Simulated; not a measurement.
# AlPt: trial inputs

The task: vary one input for AlPt at random, run each variation, and where one fails, undo its changes one group at a time.

Computed with an electronic-structure code (DFT PBE, scalar-relativistic, plane waves, PAW for the reference; the trials change it, as their inputs show, unless a step's input says otherwise).

12 further runs of the same task are left out: 6 that didn't finish, 6 set aside as unsound or not needed.

## (1) Starting point

Symmetry: Pm-3m, No. 221, cubic system. The conventional cell has a = 3.092 Å, b = 3.092 Å, c = 3.092 Å, α = 90.00°, β = 90.00°, γ = 90.00°. Al (site symmetry m-3m) has 8 Pt at 2.68 Å as nearest neighbours. Pt (site symmetry m-3m) is surrounded by 8 Al at 2.68 Å.

Coordinates:

```cif
data_structure
_symmetry_space_group_name_H-M 'P 1'
_symmetry_Int_Tables_number 1
_cell_length_a 3.0915
_cell_length_b 3.0915
_cell_length_c 3.0915
_cell_angle_alpha 90.000
_cell_angle_beta 90.000
_cell_angle_gamma 90.000
_cell_volume 29.55
loop_
_atom_site_label
_atom_site_type_symbol
_atom_site_fract_x
_atom_site_fract_y
_atom_site_fract_z
_atom_site_occupancy
Al1 Al 0.00000 0.00000 0.00000 1
Pt1 Pt 0.50000 0.50000 0.50000 1
```

The structure comes from the Materials Project (structure only); it is used as listed.

## (2) The reference input

input.yaml reads:

```yaml
crystal:
  lattice:
    - [3.091546, 0.0, 0.0]
    - [0.0, 3.091546, 0.0]
    - [0.0, 0.0, 3.091546]
  atoms:
    - { symbol: Al, position: [0.0, 0.0, 0.0] }
    - { symbol: Pt, position: [0.5, 0.5, 0.5] }
basis:
  ecutwfc: 420
kpoints:
  mp_grid: { grid: [6, 6, 6] }
hamiltonian:
  xc: pbe
scf:
  occupations: { method: gaussian, width: 0.1 }
output:
  forces: true
  stress: true
  eigenvalues: true
```

It was run beforehand and gave: -6531.1710 eV/atom at zero smearing, pressure 0.08 GPa, largest force 0.000 eV/Å, no gap on the mesh, in 6 SCF cycles and 2.1 s.

Settings here are deliberately varied, not converged. Energies are extrapolated to zero smearing. Many trials also carry a cap on SCF cycles, which stays when other changes are undone.

## (3) Trial 1

input.yaml, as its differences from that of step 2:

```diff
@@ -11,7 +11,9 @@
 kpoints:
-  mp_grid: { grid: [6, 6, 6] }
+  mp_grid: { kspacing: 1.5 }
 hamiltonian:
-  xc: pbe
+  xc: revpbe0
 scf:
-  occupations: { method: gaussian, width: 0.1 }
+  occupations: { method: cold, width: 0.052 }
+  n_extra_bands: 12
+  max_iter: 100
 output:
```

Started as:

```console
> dft run input.yaml --threads 1 --pin off --max-ram 1331MiB --backend cpu --events-out ev --progress --plain --runs-dir out
```

Output, shortened:

```text
Warning: output.stress: scf.convergence.dr2_threshold = 1e-7 eV (the SCF's general default) is looser than the 2e-10 eV advised for a printed stress (1e-10 eV for each atom of the cell: 2). What an SCF threshold leaves in a stress goes as its square root, and in the free energy as the [...]
Warning: output.stress: scf.exx.energy_threshold = 1e-6 eV is looser than the 2e-8 eV advised for a stress under a hybrid functional (1e-8 eV for each atom of the cell: 2). Every SCF of the exchange loop can meet its threshold on dr2 while the loop round them stops early: no threshold on [...]
Warning: RAYON_NUM_THREADS=1 ignored (pool sized by the plan → 1); use --threads N
scf.n_extra_bands = 12 over 11 filled bands (N_el = 21.0): the run solves 23 bands
[...]
Pseudopotentials: kind: paw
Pseudopotential: Al, paw, valence charge 3, recommended cutoff 420 eV (normal), Al.paw
Pseudopotential: Pt, paw, valence charge 18, recommended cutoff 420 eV (normal), Pt.paw
Functional definition: revPBE0
[...]
Crystal: 2 atoms, lattice volume = 29.548 Å³
Basis set: ecut = 420 eV, 587 PW (Γ), exchange–correlation on 48×48×48 points (8 copies of the dense FFT grid, shifted against one another)
Bands: 23, of which v1, the nominal top of the filled ones, is band 11 counted from 1 (10 counted from 0)
Symmetry: 48 space group operations
Space group: Pm-3m (ITA 221), of the structure as read, at distance tolerance 3.1e-5 Å
k-points: 4 of 8
[...]
SCF iter   1: F=—  HF=-13073.486309 eV  |F-HF|=—  |Δ(HF+E_count)|=         —  Δρ=1.30e-2  dr2=3.14e-2  ethr=1.77e-3  ⟨swp⟩=7.8  Hψ=425  notcnv=0
[...]
Frozen-core exchange: fock
[...]
SCF 2 stopped early in 10 iterations: F = -13070.748176 eV  dr2 = 7.64e-7
hybrid outer 1: dexx = +6.749e-3 eV, tail = 1.51e-5 eV
Frozen-core exchange: fock
[...]
SCF iter   8: F=-13070.748205 eV  HF=-13070.748205 eV  |F-HF|=2.75e-9  |Δ(HF+E_count)|=   2.82e-7  S|Δr|=    0.00e0  Δρ=6.93e-6  dr2=6.58e-9  ethr=1.06e-12 (applied; sched 1.00e-12)  ⟨swp⟩=4.5  Hψ=210  notcnv=0
[...]
hybrid outer 2: dexx = +4.274e-7 eV, tail = 3.05e-8 eV, Δε = 1.28e-3 eV (about 5.47e-5 eV left of the loop's levels)
hybrid SCF converged: 2 outer / 18 inner (+7 warm-up), last move |dexx| = 4.27e-7 eV, tail = 3.05e-8 eV
Stability not checked: this state was not tested for a lower state beside it, because the functional holds exact exchange (a hybrid, or Hartree-Fock), whose exchange loop this test does not read (fock_operator; see scf.lower_state_search)
Free energy (F): -13070.748206 eV
Frozen-core exchange: fock
[...]
E sigma→0 (E₀):  -13070.746616 eV
Entropy (-TS):   -0.004770 eV (-2.385 meV/atom)
Fermi energy:    15.535486 eV
[...]
--- Forces (eV/Å), atoms counted from 1 ---
  atom   1  Al     0.00000000    -0.00000000     0.00000000
  atom   2  Pt     0.00000000    -0.00000000     0.00000000
[...]
--- Stress (GPa, compression-positive) ---
        6.454307      -0.000000       0.000000
        0.000000       6.454307       0.000000
        0.000000       0.000000       6.454307
  P = ⅓ Tr σ = 6.4543 GPa (64.543 kbar)
--- Band table (eV) ---
  k-point 0: bands = ["-86.5886", "-39.5916", "-39.5916", "-39.5916", "3.5186", "9.9108", "9.9108", "13.1009", "13.1009", "13.1009", "21.7065", "21.7065", "21.7065", "27.0055", "27.0055", "28.1798", "35.9379", "35.9379", "35.9379", "37.5831", "37.5831", "37.5831", "41.2004"]
[...]
```

Run time: 12 s. Hardware: 1 thread of an x86-64 CPU, shared host; peak memory 0.36 GiB.

The run converges in 25 SCF iterations on 4 irreducible k-points: pressure 6.45 GPa, no gap on the mesh. It warns that the count of filled bands differs between k-points.

## (4) Trial 2

input.yaml, as its differences from that of step 2:

```diff
@@ -8,6 +8,8 @@
     - { symbol: Pt, position: [0.5, 0.5, 0.5] }
+total_charge: 0.5
 basis:
-  ecutwfc: 420
+  ecutwfc: 450
+  ecutrho_ratio: 8
 kpoints:
-  mp_grid: { grid: [6, 6, 6] }
+  mp_grid: { grid: [1, 1, 1] }
 hamiltonian:
@@ -16,2 +18,5 @@
   occupations: { method: gaussian, width: 0.1 }
+  lower_state_search: "off"
+  mixing: { algorithm: broyden, ndim: 1, beta: 1.0, preconditioner: none }
+  max_iter: 76
 output:
```

Started as:

```console
> dft run input.yaml --threads 1 --pin off --max-ram 1331MiB --backend cpu --events-out ev --progress --plain --runs-dir out
```

Output, shortened:

```text
Warning: RAYON_NUM_THREADS=1 ignored (pool sized by the plan → 1); use --threads N
[...]
Pseudopotentials: kind: paw
Pseudopotential: Al, paw, valence charge 3, recommended cutoff 420 eV (normal), Al.paw
Pseudopotential: Pt, paw, valence charge 18, recommended cutoff 420 eV (normal), Pt.paw
Functional definition: PBE
[...]
Crystal: 2 atoms, lattice volume = 29.548 Å³
Basis set: ecut = 450 eV, 619 PW (Γ), exchange–correlation on 64×64×64 points (8 copies of the dense FFT grid, shifted against one another)
Bands: 15, of which v1, the nominal top of the filled ones, is band 10 counted from 1 (9 counted from 0)
Symmetry: 48 space group operations
Space group: Pm-3m (ITA 221), of the structure as read, at distance tolerance 3.1e-5 Å
k-points: 1
[...]
SCF iter   1: F=—  HF=-13074.970707 eV  |F-HF|=—  |Δ(HF+E_count)|=         —  Δρ=1.75e-1  dr2=1.23e1  ethr=1.77e-3  ⟨swp⟩=6.0  Hψ=73  notcnv=0
[...]
SCF converged after 13 iterations
Stability not checked: this state was not tested for a lower state beside it, because the mixer in use, unlike msr1, does not test its closes by its own steps (another_mixer; see scf.mixing.algorithm and scf.lower_state_search)
Free energy (F): -13070.632960 eV
[...]
E sigma→0 (E₀):  -13070.600437 eV
Entropy (-TS):   -0.065045 eV (-32.523 meV/atom)
Fermi energy:    20.698290 eV
[...]
--- Forces (eV/Å), atoms counted from 1 ---
  atom   1  Al    -0.00000000     0.00000000     0.00000000
  atom   2  Pt    -0.00000000    -0.00000000     0.00000000
[...]
--- Stress (GPa, compression-positive) ---
       10.133827       0.000000       0.000000
        0.000000      10.133827       0.000000
        0.000000       0.000000      10.133827
  P = ⅓ Tr σ = 10.1338 GPa (101.338 kbar)
--- Band table (eV) ---
  k-point 0: bands = ["-79.2128", "-33.6193", "-33.6193", "-33.6193", "5.5740", "12.7361", "12.7361", "16.2272", "16.2272", "16.2272", "20.7961", "20.7961", "20.7961", "26.1664", "26.1664"]
```

Run time: 2.2 s. Hardware: 1 thread of an x86-64 CPU, shared host; peak memory 0.3 GiB.

The run converges in 13 SCF iterations on 1 irreducible k-points: pressure 10.13 GPa (with the neutralising background of the charged cell), no gap on the mesh.

## (5) Trial 3

input.yaml reads:

```yaml
crystal:
  lattice:
    - [3.091546, 0.0, 0.0]
    - [0.0, 3.091546, 0.0]
    - [0.0, 0.0, 3.091546]
  atoms:
    - { symbol: Al, position: [0.0, 0.0, 0.1617313797] }
    - { symbol: Pt, position: [0.5, 0.5, 0.5] }
basis:
  ecutrho_ratio: 10
kpoints:
  mp_grid: { grid: [1, 4, 1] }
hamiltonian:
  xc: blyp
scf:
  occupations: { method: gaussian, width: 0.037 }
  mixing: { algorithm: broyden, beta: 0.042, ndim: 6 }
  initial_density: { chi_scale: 0, normalization: atom }
  max_iter: 60
output:
  forces: true
  stress: true
  eigenvalues: true
```

Started as:

```console
> dft run input.yaml --threads 1 --pin off --max-ram 1331MiB --backend cpu --events-out ev --progress --plain --runs-dir out
```

Output, shortened:

```text
Warning: crystal.symmetry: narrowed to the stabiliser of the k-point mesh — unitary ops 8 → 4; excluded 4 operations that carry a point of the 1×4×1 mesh (shift [0, 0, 0]) off the mesh (the run samples exactly the mesh kpoints.mp_grid names, as under crystal.symmetry.detect: false, and [...]
Warning: RAYON_NUM_THREADS=1 ignored (pool sized by the plan → 1); use --threads N
[...]
Pseudopotentials: kind: paw
Pseudopotential: Al, paw, valence charge 3, recommended cutoff 420 eV (normal), Al.paw
Pseudopotential: Pt, paw, valence charge 18, recommended cutoff 420 eV (normal), Pt.paw
Functional definition: BLYP
[...]
Crystal: 2 atoms, lattice volume = 29.548 Å³
Basis set: ecut = 420 eV, 587 PW (Γ), exchange–correlation on 72×72×72 points (8 copies of the dense FFT grid, shifted against one another)
Bands: 15, of which v1, the nominal top of the filled ones, is band 11 counted from 1 (10 counted from 0)
Symmetry: 4 space group operations
k-points: 3 of 4
[...]
SCF iter   1: F=—  HF=-13094.292654 eV  |F-HF|=—  |Δ(HF+E_count)|=         —  Δρ=5.64e-2  dr2=8.15e-1  ethr=3.10e-3  ⟨swp⟩=5.0  Hψ=238  notcnv=0
[...]
SCF iter  13: F=-13094.031658 eV  HF=-13094.031658 eV  |F-HF|=8.99e-10  |Δ(HF+E_count)|=   1.33e-8  Δρ=3.58e-6  dr2=1.73e-9  ethr=4.76e-10  ⟨swp⟩=5.0  Hψ=197  notcnv=0
[...]
SCF converged after 13 iterations
Stability not checked: this state was not tested for a lower state beside it, because the mixer in use, unlike msr1, does not test its closes by its own steps (another_mixer; see scf.mixing.algorithm and scf.lower_state_search)
Free energy (F): -13094.031658 eV
[...]
E sigma→0 (E₀):  -13094.026439 eV
Entropy (-TS):   -0.010438 eV (-5.219 meV/atom)
Fermi energy:    17.976331 eV
[...]
--- Forces (eV/Å), atoms counted from 1 ---
  atom   1  Al     0.00000000     0.00000000    -0.14352126
  atom   2  Pt     0.00000000     0.00000000     0.14350179
[...]
--- Stress (GPa, compression-positive) ---
       -8.627330       0.000000       0.000000
        0.000000      72.570752       0.000000
        0.000000       0.000000      -8.576859
  P = ⅓ Tr σ = 18.4555 GPa (184.555 kbar)
--- Band table (eV) ---
  k-point 0: bands = ["-79.8981", "-34.2949", "-34.2477", "-34.1067", "5.9704", "12.2566", "12.5075", "15.3522", "15.7195", "15.7614", "21.4402", "21.4504", "21.7097", "25.3842", "27.3426"]
[...]
```

Wall time 3 s (1 thread of an x86-64 CPU, shared host); peak memory 0.3 GiB.

The run converges in 13 SCF iterations on 3 irreducible k-points: pressure 18.46 GPa, largest force 0.144 eV/Å, no gap on the mesh. It warns that the mesh lowers the symmetry. Forces of this functional on these PAW sets can be off by 10 %.

## (6) Trial 4

input.yaml, as its differences from that of step 2:

```diff
@@ -8,4 +8,3 @@
     - { symbol: Pt, position: [0.5, 0.5, 0.5] }
-basis:
-  ecutwfc: 420
+basis: {}
 kpoints:
@@ -14,2 +13,3 @@
   xc: pbe
+  pseudopotentials: { kind: nc }
 scf:
```

Started as:

```console
> dft run input.yaml --threads 1 --pin off --max-ram 1331MiB --backend cpu --events-out ev --progress --plain --runs-dir out
```

Output, shortened:

```text
[...]
SCF converged after 8 iterations
Free energy (F): -3719.589906 eV
[...]
E sigma→0 (E₀):  -3719.587431 eV
Entropy (-TS):   -0.004950 eV (-2.475 meV/atom)
Fermi energy:    17.009200 eV
[...]
--- Forces (eV/Å), atoms counted from 1 ---
  atom   1  Al    -0.00000000     0.00000000     0.00000000
  atom   2  Pt     0.00000000     0.00000000    -0.00000000
[...]
--- Stress (GPa, compression-positive) ---
        0.252914      -0.000000       0.000000
       -0.000000       0.252914       0.000000
        0.000000       0.000000       0.252914
  P = ⅓ Tr σ = 0.2529 GPa (2.529 kbar)
--- Band table (eV; the first three rows and the last of 20) ---
  k-point 0: bands = ["-81.8453", "-36.0116", "-36.0116", "-36.0116", "5.4792", "11.4430", "11.4430", "14.3978", "14.3978", "14.3978", "20.8899", "20.8899", "20.8899", "26.0523", "26.0523"]
[...]
```

It took 4.5 s on 1 thread of an x86-64 CPU, shared host; peak memory 0.3 GiB.

The run converges in 8 SCF iterations on 20 irreducible k-points: pressure 0.25 GPa, no gap on the mesh.

## (7) Trial 5

input.yaml, as its differences from that of step 2:

```diff
@@ -15,3 +15,3 @@
 scf:
-  occupations: { method: gaussian, width: 0.1 }
+  occupations: { method: tetrahedron_uncorrected }
 output:
```

Started as:

```console
> dft run input.yaml --threads 1 --pin off --max-ram 1331MiB --backend cpu --events-out ev --progress --plain --runs-dir out
```

Output, shortened:

```text
Warning: RAYON_NUM_THREADS=1 ignored (pool sized by the plan → 1); use --threads N
[...]
Pseudopotentials: kind: paw
Pseudopotential: Al, paw, valence charge 3, recommended cutoff 420 eV (normal), Al.paw
Pseudopotential: Pt, paw, valence charge 18, recommended cutoff 420 eV (normal), Pt.paw
Functional definition: PBE
[...]
Crystal: 2 atoms, lattice volume = 29.548 Å³
Basis set: ecut = 420 eV, 587 PW (Γ), exchange–correlation on 48×48×48 points (8 copies of the dense FFT grid, shifted against one another)
Bands: 15, of which v1, the nominal top of the filled ones, is band 11 counted from 1 (10 counted from 0)
Symmetry: 48 space group operations
Space group: Pm-3m (ITA 221), of the structure as read, at distance tolerance 3.1e-5 Å
k-points: 20 of 216
[...]
SCF iter   1: F=—  HF=-13062.109872 eV  |F-HF|=—  |Δ(HF+E_count)|=         —  Δρ=3.73e-3  dr2=3.50e-3  ethr=1.77e-3  ⟨swp⟩=5.8  Hψ=1540  notcnv=0
[...]
SCF iter   6: F=-13062.110173 eV  HF=-13062.110173 eV  |F-HF|=2.71e-10  |Δ(HF+E_count)|=  6.95e-10  Δρ=1.03e-6  dr2=3.74e-10  ethr=4.60e-11  ⟨swp⟩=2.1  Hψ=1002  notcnv=0
[...]
SCF converged after 6 iterations
Free energy (F): -13062.110173 eV
[...]
E sigma→0 (E₀):  -13062.110173 eV
Entropy (-TS):   -0.002929 eV (-1.465 meV/atom)
Fermi energy:    16.930254 eV
[...]
--- Forces (eV/Å), atoms counted from 1 ---
  atom   1  Al    -0.00000000    -0.00000000    -0.00000000
  atom   2  Pt     0.00000000    -0.00000000     0.00000000
[...]
--- Stress (GPa, compression-positive) ---
        0.578589      -0.000000       0.000000
       -0.000000       0.578589       0.000000
        0.000000      -0.000000       0.578589
  P = ⅓ Tr σ = 0.5786 GPa (5.786 kbar)
--- Band table (eV; the first three rows and the last of 20) ---
  k-point 0: bands = ["-82.0128", "-36.2316", "-36.2316", "-36.2316", "5.3869", "11.2988", "11.2988", "14.2440", "14.2440", "14.2440", "20.7985", "20.7985", "20.7985", "25.9109", "25.9109"]
[...]
```

It took 2 s on 1 thread of an x86-64 CPU, shared host; peak memory 0.28 GiB.

The run converges in 6 SCF iterations on 20 irreducible k-points: energy 116 meV per atom above the reference, pressure 0.58 GPa, no gap on the mesh.

## (8) Trial 6

input.yaml, as its differences from that of step 2:

```diff
@@ -13,3 +13,3 @@
 hamiltonian:
-  xc: pbe
+  xc: blyp
 scf:
```

Started as:

```console
> dft run input.yaml --threads 1 --pin off --max-ram 1331MiB --backend cpu --events-out ev --progress --plain --runs-dir out
```

Output, shortened:

```text
Warning: RAYON_NUM_THREADS=1 ignored (pool sized by the plan → 1); use --threads N
[...]
Pseudopotentials: kind: paw
Pseudopotential: Al, paw, valence charge 3, recommended cutoff 420 eV (normal), Al.paw
Pseudopotential: Pt, paw, valence charge 18, recommended cutoff 420 eV (normal), Pt.paw
Functional definition: BLYP
[...]
Crystal: 2 atoms, lattice volume = 29.548 Å³
Basis set: ecut = 420 eV, 587 PW (Γ), exchange–correlation on 48×48×48 points (8 copies of the dense FFT grid, shifted against one another)
Bands: 15, of which v1, the nominal top of the filled ones, is band 11 counted from 1 (10 counted from 0)
Symmetry: 48 space group operations
Space group: Pm-3m (ITA 221), of the structure as read, at distance tolerance 3.1e-5 Å
k-points: 20 of 216
[...]
SCF iter   1: F=—  HF=-13091.392317 eV  |F-HF|=—  |Δ(HF+E_count)|=         —  Δρ=9.18e-3  dr2=3.75e-2  ethr=1.77e-3  ⟨swp⟩=5.2  Hψ=1509  notcnv=0
[...]
SCF iter   6: F=-13091.386388 eV  HF=-13091.386388 eV  |F-HF|=5.46e-11  |Δ(HF+E_count)|=   1.04e-8  Δρ=6.14e-7  dr2=4.08e-11  ethr=6.87e-11  ⟨swp⟩=3.1  Hψ=1027  notcnv=0
[...]
SCF converged after 6 iterations
Free energy (F): -13091.386388 eV
[...]
E sigma→0 (E₀):  -13091.384830 eV
Entropy (-TS):   -0.003115 eV (-1.558 meV/atom)
Fermi energy:    17.440316 eV
[...]
--- Forces (eV/Å), atoms counted from 1 ---
  atom   1  Al    -0.00000000     0.00000000    -0.00000000
  atom   2  Pt     0.00000000    -0.00000000    -0.00000000
[...]
--- Stress (GPa, compression-positive) ---
        7.221185      -0.000000       0.000000
       -0.000000       7.221185      -0.000000
        0.000000       0.000000       7.221185
  P = ⅓ Tr σ = 7.2212 GPa (72.212 kbar)
--- Band table (eV; the first three rows and the last of 20) ---
  k-point 0: bands = ["-81.4283", "-35.6194", "-35.6194", "-35.6194", "5.9760", "11.8935", "11.8935", "14.7678", "14.7678", "14.7678", "21.3050", "21.3050", "21.3050", "26.6700", "26.6700"]
[...]
```

Wall time 2.3 s (1 thread of an x86-64 CPU, shared host); peak memory 0.29 GiB.

The run converges in 6 SCF iterations on 20 irreducible k-points: pressure 7.22 GPa, no gap on the mesh.

## (9) The trials side by side

```
trial                                                                                                                             keys drawn  first outcome  set back  last run, energy against the reference (per atom)  its CPU time
    1                                                          the band count, the SCF limits, the k-points, the occupations, the functional      converged      none                                                n/a          11 s
    2                         the charge, the wavefunction cutoff, the k-points, the mixing, the density cutoff, the search for lower states      converged      none                                                n/a         1.8 s
    3  the structure, the wavefunction cutoff, the SCF limits, the k-points, the mixing, the occupations, the density cutoff, the functional      converged      none                                                n/a         2.7 s
    4                                                                                                                         the potentials      converged      none                                                n/a         4.3 s
    5                                                                                                                        the occupations      converged      none                                            116 meV         1.7 s
    6                                                                                                                         the functional      converged      none                                                n/a         1.9 s
```

Of the 6 drawn inputs in this table 6 converged at once. Energies (at zero smearing) are compared only where functional, U, dispersion, potentials, charge, fields and number of atoms are the reference's. The inputs are trials, many of them unsound on purpose. Their numbers show the effect of the settings and aren't properties of the material.
